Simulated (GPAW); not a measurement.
**TiCo3: relaxation of cell and atoms with PBEsol**

Crystal: TiCo3.

```xyz
4
Lattice="3.5710 0.0000 0.0000 0.0000 3.5710 0.0000 0.0000 0.0000 3.5710" Properties=species:S:1:pos:R:3 pbc="T T T"
Co    1.7855    1.7855    0.0000
Co    1.7855    0.0000    1.7855
Co    0.0000    1.7855    1.7855
Ti    0.0000    0.0000    0.0000
```

* Program: GPAW 26.7.0
* Task: relaxation of cell and atoms
* Functional: PBEsol
* Potentials or basis: PAW data sets generated in the run's folder for this functional
* Cutoff: 600 eV
* Basis: pw
* k mesh: 6 × 6 × 6
* Occupations: fermi-dirac, width 0.05 eV
* Spin: collinear spin, ferromagnetic start
* Starting moments: [2.0, 2.0, 2.0, 1.0] μB
* Maxiter: 150
* Optimizer: BFGS
* Fmax: 0.02 eV/Å
* Max steps: 60
* Convergence: density=1e-05 forces=0.0001

- Relaxed volume: 11.19 Å³/atom
- Relaxed cell: a = 3.551 Å, b = 3.551 Å, c = 3.551 Å, α = 90.00°, β = 90.00°, γ = 90.00°
- Space group after relaxing (to 0.05 Å): Pm-3m (No. 221)
- Energy gained by relaxing: 0.1 meV/atom
- Ionic steps: 3
- Pressure after relaxing: 0.0 GPa
- Band gap on the k mesh: none (metal or under the smearing width)
- Net moment: 2.51 μB per cell
- Site moments: Co +0.99; Ti -0.27 μB

Step by step:
```tsv
step	energy change (eV)	largest force (eV/Å)	pressure (GPa)	volume (Å³)
1	0.0000	0.0000	-3.48	45.54
2	-0.0014	0.0000	-2.94	45.42
3	-0.0004	0.0000	0.02	44.78
```

Final structure:
```yaml
crystal:
  lattice:
    - [3.55106, 0.00000, 0.00000]
    - [0.00000, 3.55106, 0.00000]
    - [0.00000, 0.00000, 3.55106]
  atoms:
    - { symbol: Co, position: [0.50000, 0.50000, 0.00000] }
    - { symbol: Co, position: [0.50000, 0.00000, 0.50000] }
    - { symbol: Co, position: [0.00000, 0.50000, 0.50000] }
    - { symbol: Ti, position: [0.00000, 0.00000, 0.00000] }
```

Levels at points of the mesh, in eV from the Fermi level:
Spin up:
| k point | band 17 | band 18 | band 19 | band 20 | band 21 | band 22 | band 23 | band 24 | band 25 | band 26 |
| --- | --- | --- | --- | --- | --- | --- | --- | --- | --- | --- |
| (0.00, 0.00, 0.00) | -0.21 | 0.10 | 0.10 | 0.10 | 2.35 | 2.35 | 3.18 | 3.18 | 3.18 | 3.55 |
| (0.50, 0.00, 0.00) | -1.16 | -1.09 | -1.09 | -0.63 | 0.10 | 1.13 | 1.13 | 1.74 | 2.56 | 3.45 |
| (0.50, 0.50, 0.00) | -1.51 | -1.51 | -1.45 | -0.95 | -0.85 | 1.68 | 1.68 | 1.72 | 1.72 | 2.41 |
| (0.50, 0.50, 0.50) | -0.36 | -0.14 | -0.14 | -0.14 | 0.70 | 0.70 | 0.70 | 1.92 | 1.92 | 1.92 |
Spin down:
| k point | band 15 | band 16 | band 17 | band 18 | band 19 | band 20 | band 21 | band 22 |
| --- | --- | --- | --- | --- | --- | --- | --- | --- |
| (0.00, 0.00, 0.00) | 0.41 | 0.41 | 1.01 | 1.19 | 1.19 | 1.19 | 2.76 | 2.76 |
| (0.50, 0.00, 0.00) | -0.69 | -0.37 | -0.23 | -0.23 | -0.05 | 0.59 | 1.19 | 1.21 |
| (0.50, 0.50, 0.00) | -1.45 | -1.29 | -0.44 | -0.37 | -0.37 | -0.07 | 0.08 | 1.73 |
| (0.50, 0.50, 0.50) | -0.77 | -0.77 | -0.27 | 0.62 | 0.62 | 0.62 | 1.00 | 1.00 |

It took 2.8 min on 1 thread of Arm Neoverse V2, with other jobs on the host, peak memory 0.24 GiB.

Caveat: each step starts from the last one's moments, so a moment once lost doesn't come back; the real-space grid changes only in steps as the cell moves.
